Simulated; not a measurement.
# Sr2HN: a line through an energy map, part 2 of 2

Aim: follow the energy of Sr2HN (R-3m, No. 166; 4 atoms in the cell) along one coordinate, shift of Sr1 along [0 0 1], with the other held at c/a of the conventional cell at fixed volume = 5.418.

DFT PBE, scalar-relativistic, plane waves, PAW. Earlier steps stand in the parts before.

## Step 8: Point (0.104 Å, 5.418)

File input.yaml:

```yaml
crystal:
  lattice:
    - [1.8572232532, 1.0722683452, 6.7084142056]
    - [-1.8572232532, 1.0722683452, 6.7084142056]
    - [0.0, -2.1445366904, 6.7084142056]
  atoms:
    - { symbol: Sr, position: [0.7670005321, 0.7670005321, 0.7670005321] }
    - { symbol: Sr, position: [0.2329994679, 0.2329994679, 0.2329994679] }
    - { symbol: H, position: [0.0, 0.0, 0.0] }
    - { symbol: "N", position: [0.5, 0.5, 0.5] }
basis:
  ecutwfc: 520.0
kpoints:
  mp_grid: { grid: [9, 9, 9] }
hamiltonian:
  xc: pbe
scf:
  occupations: { method: gaussian, width: 0.05 }
output:
  forces: true
  stress: true
  eigenvalues: true
```

Run with:

```console
dft run input.yaml --threads 1 --pin off --max-ram 2048MiB --backend cpu --events-out ev --progress --plain --runs-dir out
```

The log of the run (excerpt; [...] marks lines left out):

```text
Warning: RAYON_NUM_THREADS=1 ignored (pool sized by the plan → 1); use --threads N
[...]
Pseudopotentials: kind: paw
Pseudopotential: Sr, paw, valence charge 10, recommended cutoff 420 eV (normal), Sr.paw
Pseudopotential: H, paw, valence charge 1, recommended cutoff 420 eV (normal), H.paw
Pseudopotential: N, paw, valence charge 5, recommended cutoff 420 eV (normal), N.paw
Functional definition: PBE
[...]
Crystal: 4 atoms, lattice volume = 80.156 Å³
Basis set: ecut = 520 eV, 2137 PW (Γ), FFT grids on a1−a3, a2−a3, a3, exchange–correlation on 60×60×108 points (8 copies of the dense FFT grid, shifted against one another)
Bands: 17, of which v1, the nominal top of the filled ones, is band 13 counted from 1 (12 counted from 0)
Symmetry: 12 space group operations
Space group: R-3m (ITA 166), of the structure as read, at distance tolerance 4.3e-5 Å
k-points: 85 of 729
[...]
SCF iter   7: F=-7490.616543 eV  HF=-7490.616543 eV  |F-HF|=4.47e-9  |Δ(HF+E_count)|=   1.59e-8  Δρ=2.91e-6  dr2=6.47e-9  ethr=3.85e-10  ⟨swp⟩=6.4  Hψ=6975  notcnv=0
[...]
SCF converged after 7 iterations
Free energy (F): -7490.616543 eV
[...]
E sigma→0 (E₀):  -7490.616543 eV
Fermi energy:    7.765392 eV
[...]
--- Forces (eV/Å), atoms counted from 1 ---
  atom   1  Sr     0.00000000     0.00000000    -1.00103675
  atom   2  Sr    -0.00000000    -0.00000000     1.00103675
  atom   3  H      0.00000000     0.00000000     0.00000000
  atom   4  N     -0.00000000     0.00000000     0.00000000
[...]
--- Stress (GPa, compression-positive) ---
        4.221035       0.000000      -0.000000
        0.000000       4.221035       0.000000
       -0.000000       0.000000       0.807826
  P = ⅓ Tr σ = 3.0833 GPa (30.833 kbar)
--- Band table (eV; the first three rows and the last of 85) ---
  k-point 0: bands = ["-26.9442", "-26.8210", "-9.7103", "-8.7402", "-8.7402", "-8.6816", "-8.6401", "-8.6401", "-3.7659", "3.5155", "5.0243", "6.3529", "6.3529", "10.8118", "11.1046", "11.6474", "11.6474"]
[...]
```

Wall time 7.6 s (1 thread of Intel Xeon Platinum 8259CL at 2.50GHz (Skylake/Cascade Lake), shared host); peak memory 0.48 GiB.

Energy on the map's scale: 37 meV/atom.

## Step 9: Point (0.207 Å, 5.418)

input.yaml, as its differences from that of step 8:

```diff
@@ -6,4 +6,4 @@
   atoms:
-    - { symbol: Sr, position: [0.7670005321, 0.7670005321, 0.7670005321] }
-    - { symbol: Sr, position: [0.2329994679, 0.2329994679, 0.2329994679] }
+    - { symbol: Sr, position: [0.7724415793, 0.7724415793, 0.7724415793] }
+    - { symbol: Sr, position: [0.2275584207, 0.2275584207, 0.2275584207] }
     - { symbol: H, position: [0.0, 0.0, 0.0] }
@@ -22 +22,5 @@
   eigenvalues: true
+  write_density: true
+  write_potential: true
+  elf: true
+  volumetric_format: npy
```

Run with:

```console
dft run input.yaml --threads 1 --pin off --max-ram 2048MiB --backend cpu --events-out ev --progress --plain --runs-dir out
```

The log of the run:

```text
[... 35 lines left out ...]
SCF 1 converged in 6 iterations: F = -7490.229244 eV  dr2 = 4.13e-8
SCF converged after 6 iterations
Free energy (F): -7490.229244 eV
Harris-Foulkes:  -7490.229244 eV  (|F-HF|=2.33e-8)
Internal energy: -7490.229244 eV  (E = F + TS)
E sigma→0 (E₀):  -7490.229244 eV
Fermi energy:    7.695870 eV
--- Per-component energies (eV) ---
  E_band       = -180.199911
  E_kinetic    = 640.496878
  E_local      = -1922.131230  (includes V_loc(G=0)·N_el)
  E_nonlocal   = 451.789765
  E_hartree    = 583.199638
  E_xc         = -419.004718
  E_vxc        = -416.449954  (∫ρ·V_xc dr)
  E_paw        = -5516.643257  (= ΣΔE_a)
  E_vpaw       = -100.299866  (= ΣTr[D̂ρ^β])
  E_aug_tail   = -0.000270  (compensation charges beyond the density's cutoff)
  E_ewald      = -1307.936051
  E_smearing   = -0.000000  (= −TS)
  E_closure    = 0.000000  (closes the sum)
  Σ components = -7490.229244   (vs F -7490.229244, Δ=0.00e0)
--- Forces (eV/Å), atoms counted from 1 ---
  atom   1  Sr     0.00000000     0.00000000    -2.53540422
  atom   2  Sr    -0.00000000    -0.00000000     2.53540422
  atom   3  H     -0.00000000     0.00000000    -0.00000000
  atom   4  N     -0.00000000     0.00000000    -0.00000000
  max |Σ_I F_I| component: 8.88e-16 eV/Å
--- Stress (GPa, compression-positive) ---
        7.614508       0.000000      -0.000000
        0.000000       7.614508      -0.000000
       -0.000000      -0.000000       5.649002
  P = ⅓ Tr σ = 6.9593 GPa (69.593 kbar)
--- Band table (eV; the first three rows and the last of 85) ---
  k-point 0: bands = ["-27.0496", "-26.8379", "-9.9731", "-8.8542", "-8.8542", "-8.6815", "-8.6753", "-8.6753", "-4.0067", "3.8081", "4.7214", "5.7654", "5.7654", "10.9510", "11.1909", "11.3248", "11.3248"]
  k-point 1: bands = ["-27.0359", "-26.8356", "-9.9575", "-8.9935", "-8.8955", "-8.7555", "-8.6722", "-8.6510", "-3.9432", "3.8289", "4.9251", "5.8321", "5.8452", "10.4788", "11.0251", "11.4061", "11.4770"]
  k-point 2: bands = ["-26.9992", "-26.8313", "-9.9405", "-9.2700", "-8.9850", "-8.9009", "-8.6784", "-8.6528", "-3.8281", "4.0298", "5.3164", "5.9855", "6.0147", "9.7040", "10.6026", "11.8243", "11.8820"]
  k-point 84: bands = ["-27.0343", "-26.8372", "-9.9266", "-9.0056", "-8.8949", "-8.7543", "-8.6854", "-8.6728", "-3.9229", "3.7110", "5.4639", "5.6557", "5.8371", "9.3458", "10.4092", "11.6062", "12.0750"]
```

Wall time 9.9 s (1 thread of Intel Xeon Platinum 8259CL at 2.50GHz (Skylake/Cascade Lake), shared host); peak memory 0.47 GiB.

The maps below are laid out on this run's own conventional cell (a, b, c = 3.714, 3.714, 20.125 Å).

Density in a lattice plane of the grid's cell (edges 3.71 and 20.13 Å, at 0.000 of the third edge), which holds Sr and H and N.

Values in e/Å³, 12 rows by 6 columns:
```
0.03 0.04 0.13 0.25 0.13 0.04
0.19 0.14 0.21 0.33 0.21 0.14
2.51 1.55 0.13 0.04 0.13 1.55
0.02 0.02 0.05 0.08 0.05 0.02
0.06 0.06 0.13 0.27 0.13 0.06
3.55 1.51 0.21 0.09 0.21 1.51
0.06 0.06 0.13 0.27 0.13 0.06
0.02 0.02 0.05 0.08 0.05 0.02
2.51 1.55 0.13 0.04 0.13 1.55
0.19 0.14 0.21 0.33 0.21 0.14
0.03 0.04 0.13 0.25 0.13 0.04
1.71 0.29 0.05 0.02 0.05 0.29
```
Columns run along the first of these edges and rows up along the second, over one cell in 6 and 12 even steps from the bottom left corner. Atoms in the plane (fractional): Sr at (0.00, 0.77), Sr at (1.00, 0.23), H at (0.00, 0.00), N at (1.00, 0.50).

ELF in the same plane.

Ten even steps from '0' (0.01) to '9' (1.00):
```
950005
001410
002220
771517
581018
001610
005750
000100
741514
084048
741514
000100
005750
001610
581018
771517
002220
001410
950005
997079
```
Columns run along the first of these edges and rows up along the second, over one cell in 6 and 20 even steps from the bottom left corner. Atoms in the plane (fractional): Sr at (0.00, 0.77), Sr at (1.00, 0.23), H at (0.00, 0.00), N at (1.00, 0.50).

Both are smooth fields of the valence electrons: close to the nuclei they are not physical.

Maxima of ELF outside the ion cores: 1.00 at H; 0.84 in the shell around N, 0.7 Å from N.

That is 134 meV/atom from the zero.

## Step 10: Changed: pseudopotentials.kind nc, pseudopotentials.accuracy standard, ecutwfc left out

input.yaml, as its differences from that of step 9:

```diff
@@ -10,4 +10,2 @@
     - { symbol: "N", position: [0.5, 0.5, 0.5] }
-basis:
-  ecutwfc: 520.0
 kpoints:
@@ -16,2 +14,3 @@
   xc: pbe
+  pseudopotentials: { kind: nc, accuracy: standard }
 scf:
@@ -20,7 +19,3 @@
   forces: true
+  eigenvalues: true
   stress: true
-  eigenvalues: true
-  write_density: true
-  write_potential: true
-  elf: true
-  volumetric_format: npy
```

Run with:

```console
dft run input.yaml --threads 1 --pin off --max-ram 2048MiB --backend cpu --events-out ev --progress --plain --runs-dir out
```

The log of the run (excerpt; [...] marks lines left out):

```text
Warning: RAYON_NUM_THREADS=1 ignored (pool sized by the plan → 1); use --threads N
[...]
Pseudopotentials: kind: nc
Pseudopotential: Sr, nc, valence charge 10, recommended cutoff 925.187132 eV (normal), Sr.nc.paw (PseudoDojo's, or run here from an input of PseudoDojo's; its table is named by hamiltonian.pseudopotentials.accuracy)
Pseudopotential: H, nc, valence charge 1, recommended cutoff 979.609905 eV (normal), H.nc.paw (PseudoDojo's, or run here from an input of PseudoDojo's; its table is named by hamiltonian.pseudopotentials.accuracy)
Pseudopotential: N, nc, valence charge 5, recommended cutoff 1142.878222 eV (normal), N.nc.paw (PseudoDojo's, or run here from an input of PseudoDojo's; its table is named by hamiltonian.pseudopotentials.accuracy)
Functional definition: PBE
[...]
Crystal: 4 atoms, lattice volume = 80.156 Å³
[...]
SCF iter   8: F=-2163.194637 eV  HF=-2163.194637 eV  |F-HF|=3.79e-8  |Δ(HF+E_count)|=   1.68e-7  Δρ=8.84e-6  dr2=7.07e-8  ethr=3.85e-10  ⟨swp⟩=9.2  Hψ=10130  notcnv=0
[...]
SCF converged after 8 iterations
Free energy (F): -2163.194637 eV
[...]
E sigma→0 (E₀):  -2163.194637 eV
Fermi energy:    7.780466 eV
[...]
--- Forces (eV/Å), atoms counted from 1 ---
  atom   1  Sr     0.00000000     0.00000000    -2.52932286
  atom   2  Sr    -0.00000000    -0.00000000     2.52932286
  atom   3  H     -0.00000000     0.00000000     0.00000000
  atom   4  N     -0.00000000     0.00000000     0.00000000
[...]
--- Stress (GPa, compression-positive) ---
        7.559653       0.000000      -0.000000
        0.000000       7.559653      -0.000000
       -0.000000      -0.000000       5.610673
  P = ⅓ Tr σ = 6.9100 GPa (69.100 kbar)
--- Band table (eV; the first three rows and the last of 85) ---
  k-point 0: bands = ["-26.9829", "-26.7717", "-9.8970", "-8.7816", "-8.7816", "-8.6108", "-8.6029", "-8.6029", "-3.9130", "3.8902", "4.8056", "5.8495", "5.8495", "11.0379", "11.2724", "11.4154", "11.4154"]
[...]
```

It took 23 s on 1 thread of Intel Xeon Platinum 8259CL at 2.50GHz (Skylake/Cascade Lake), shared host; peak memory 0.7 GiB.

| run | ending | energy change | pressure (GPa) | gap (eV) | force (eV/Å) | cycles | time |
| --- | --- | --- | --- | --- | --- | --- | --- |
| step 9 | converged | - | 7.0 | 2.40 | 2.54 | 6 | 9.9 s |
| variant | converged | not comparable | 6.9 | 2.41 | 2.53 | 8 | 23 s |

Total energies don't compare across a change of potentials; pressure, gap, moments and forces, where computed, barely move.

## Step 11: Grid point (0.311 Å, 5.418)

File input.yaml:

```yaml
crystal:
  lattice:
    - [1.8572232532, 1.0722683452, 6.7084142056]
    - [-1.8572232532, 1.0722683452, 6.7084142056]
    - [0.0, -2.1445366904, 6.7084142056]
  atoms:
    - { symbol: Sr, position: [0.7778878784, 0.7778878784, 0.7778878784] }
    - { symbol: Sr, position: [0.2221121216, 0.2221121216, 0.2221121216] }
    - { symbol: H, position: [0.0, 0.0, 0.0] }
    - { symbol: "N", position: [0.5, 0.5, 0.5] }
basis:
  ecutwfc: 520.0
kpoints:
  mp_grid: { grid: [9, 9, 9] }
hamiltonian:
  xc: pbe
scf:
  occupations: { method: gaussian, width: 0.05 }
output:
  forces: true
  stress: true
  eigenvalues: true
```

Run with:

```console
dft run input.yaml --threads 1 --pin off --max-ram 2048MiB --backend cpu --events-out ev --progress --plain --runs-dir out
```

The log of the run (excerpt; [...] marks lines left out):

```text
[...]
SCF converged after 7 iterations
Free energy (F): -7489.511824 eV
[...]
E sigma→0 (E₀):  -7489.511824 eV
Fermi energy:    7.634767 eV
[...]
--- Forces (eV/Å), atoms counted from 1 ---
  atom   1  Sr     0.00000000     0.00000000    -3.97789668
  atom   2  Sr    -0.00000000    -0.00000000     3.97789668
  atom   3  H      0.00000000     0.00000000     0.00000000
  atom   4  N     -0.00000000     0.00000000    -0.00000000
[...]
--- Stress (GPa, compression-positive) ---
       12.415715       0.000000      -0.000000
        0.000000      12.415715      -0.000000
       -0.000000      -0.000000       9.056324
  P = ⅓ Tr σ = 11.2959 GPa (112.959 kbar)
--- Band table (eV; the first three rows and the last of 85) ---
  k-point 0: bands = ["-27.2830", "-26.9259", "-10.3181", "-9.1034", "-9.1034", "-8.7883", "-8.7883", "-8.7573", "-4.2763", "4.0698", "4.3995", "5.1666", "5.1666", "10.8754", "10.8754", "11.0152", "11.2254"]
[...]
```

Run time: 7.9 s. Hardware: 1 thread of Intel Xeon Platinum 8259CL at 2.50GHz (Skylake/Cascade Lake), shared host; peak memory 0.48 GiB.

Energy on the map's scale: 313 meV/atom.

## Step 12: What came out

The summary covers parts 1 to 2.

```
shift of Sr1 along [0 0 1], its symmetry partners moved as symmetry demands (measured in the relaxed cell) (Å)  step  energy (meV/atom)  slope (meV/atom per Å)  pressure (GPa)  band gap on the k-mesh (eV)  largest force on an atom (eV/Å)
                                                                                                        −0.311     3                381                   −1792            −3.8                         0.00                             3.39
                                                                                                        −0.207     5                210                   −1471            −3.7                         0.22                             2.78
                                                                                                        −0.104     6                 84                    −922            −2.3                         0.92                             1.75
                                                                                                         0.000     7                 23                    −245            −0.1                         1.65                             0.46
                                                                                                         0.104     8                 37                     529             3.1                         2.23                             1.00
                                                                                                         0.207     9                134                    1340             7.0                         2.40                             2.54
                                                                                                         0.311    11                313                    2102            11.3                         2.37                             3.98
```

Energies count from the relaxed crystal. Slopes come from the forces (and the stress, where the cell changes), not from differences of energies.

| run | outcome |
| --- | --- |
| step 4, run with xc lda, preconditioner none, ecutwfc left out (against step 3) | converged; the pressure goes from -3.8 to -7.7 GPa; the largest force goes from 3.39 to 3.48 eV/Å |
| step 10, run with pseudopotentials.kind nc, pseudopotentials.accuracy standard, ecutwfc left out (against step 9) | converged |

**Reading.** The lowest point of the line is at 0.000 Å, 23 meV/atom from the zero. Energies and slopes round the minimum, fitted together, put the minimum at 0.0337 Å, with a curvature of about 7400 meV/atom per Å². The highest point computed, at −0.311 Å, lies 358 meV/atom above the lowest. The gap on the mesh reads zero on part of the line; semilocal functionals close small gaps early. This is one cut through a surface in two coordinates; the map's lowest point lies off it. The gap on the mesh closes on part of the grid. The final runs have no spin polarisation, so no magnetic state was tried and one may lie lower.
